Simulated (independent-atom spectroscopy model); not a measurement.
**TlSbF₆: X-ray fluorescence**

Material: TlSbF₆, density 5.551 g/cm³ (from a DFT-relaxed cell). Simulated primary fluorescence of a thick homogeneous sample (Sherman equation, xraylib cascade cross sections); no secondary enhancement or detector response. Only a fixed set of main lines is modelled (Kα, Kβ; from Sc Lℓ, Lη, Lα, Lβ1-4,6,15, Lγ1-3; from Gd Mα and Mβ, which are rough), and Siegbahn partners within 80 eV are merged at their weighted mean. Lines under 1 keV or 0.3 % are left out.

Conditions: 20.216 keV photons, incidence 45°, take-off 45° from the surface.

```
energy (keV)  assignment  relative intensity  depth (μm)
       2.270    Tl Mα1,2                 2.3         1.3
       2.362       Tl Mβ                 1.4         1.4
       3.604    Sb Lα1,2                0.58         1.4
       3.844      Sb Lβ1                0.34         1.6
       8.953       Tl Lℓ                 4.5         7.1
      10.172      Tl Lα2                11.2         9.1
      10.268      Tl Lα1               100.0         9.2
      10.994       Tl Lη                 1.9          10
      11.812      Tl Lβ6                 1.8          12
      11.931      Tl Lβ4                 7.8          12
      12.213      Tl Lβ1                84.0          12
      12.269   Tl Lβ2,15                28.3          12
      12.390      Tl Lβ3                 9.1          12
      14.291      Tl Lγ1                15.1          11
      14.625      Tl Lγ2                 1.9          11
      14.738      Tl Lγ3                 2.0         9.7
```

The depth is the 1/e sampling depth of each line in this geometry.

Problem. How do the shares of the listed intensity compare with the atomic fractions?

Solution. Tl: 99.7 % of the intensity, 12.5 % of the atoms; Sb: 0.3 % of the intensity, 12.5 % of the atoms. Excitation, fluorescence yield and absorption in the matrix differ from line to line. No peak is listed for F (not excited, outside the range or under the cut).
